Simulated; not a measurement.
CH₃OH on several surfaces: where does it stick?

Plane-wave DFT, PBE+D3(BJ), scalar-relativistic PAW potentials, cutoff 420 eV, no spin-orbit coupling; no spin polarisation. One CH₃OH on the relaxed slab of each surface, relaxed from 1 to 3 starts; the lowest end is kept. E_ads counts from the clean slab and the free molecule, negative is bound, no zero-point or thermal terms.

| surface | area per molecule (Å²) | slab thickness (Å) |
| --- | --- | --- |
| C (Fd-3m)(110), top plane C | 36 | 6.3 |
| WC (P-6m2)(101), top plane C | 44 | 6.0 |
| Ru (P6_3/mmc)(001), top plane Ru | 25 | 6.4 |
| W (Im-3m)(110), top plane W | 28 | 4.5 |

Question: Order the surfaces by binding, and say what becomes of the molecule.

Answer:
| surface | E_ads (eV) | ends as | lowest atom over the slab (Å) |
| --- | --- | --- | --- |
| WC (P-6m2)(101), top plane C | -1.23 | one piece | 1.70 |
| W (Im-3m)(110), top plane W | -0.91 | one piece | 2.21 |
| Ru (P6_3/mmc)(001), top plane Ru | -0.75 | one piece | 2.17 |
| C (Fd-3m)(110), top plane C | -0.34 | one piece | 1.82 |

Question: What does that mean for selective growth or etching at 500 K?

Answer: Where it stays in one piece the residence time is τ = 10⁻¹³ s × exp(−E_ads/k_BT): WC (P-6m2)(101), top plane C 10^-1 s, W (Im-3m)(110), top plane W 10^-4 s, Ru (P6_3/mmc)(001), top plane Ru 10^-5 s, C (Fd-3m)(110), top plane C 10^-10 s. The spread of 0.89 eV between the strongest and the weakest surface is 21 k_BT, which favours WC (P-6m2)(101), top plane C. Selectivity in a process also hangs on barriers, coverage, defects and the groups that really cover the surface; few starts were tried, so lower ends can exist.

Spin-orbit coupling, left out, matters for the members with heavy elements. Spin was left out for C (Fd-3m)(110), top plane C, WC (P-6m2)(101), top plane C, Ru (P6_3/mmc)(001), top plane Ru, W (Im-3m)(110), top plane W, where a magnetic state may lie lower. The ideal cut has dangling bonds and almost no gap in C (Fd-3m)(110), top plane C; real faces reconstruct or are closed and bind more weakly. Slabs are thin, meshes coarse (errors of a tenth or two of an eV), and their faces ideal or simply closed, not reconstructed as in a reactor.

Cost: about 500 core-minutes for the runs cited, on Arm Neoverse V2, AMD EPYC 7R43 (Zen 3), Intel Xeon 6975P-C (Granite Rapids) (shared hosts).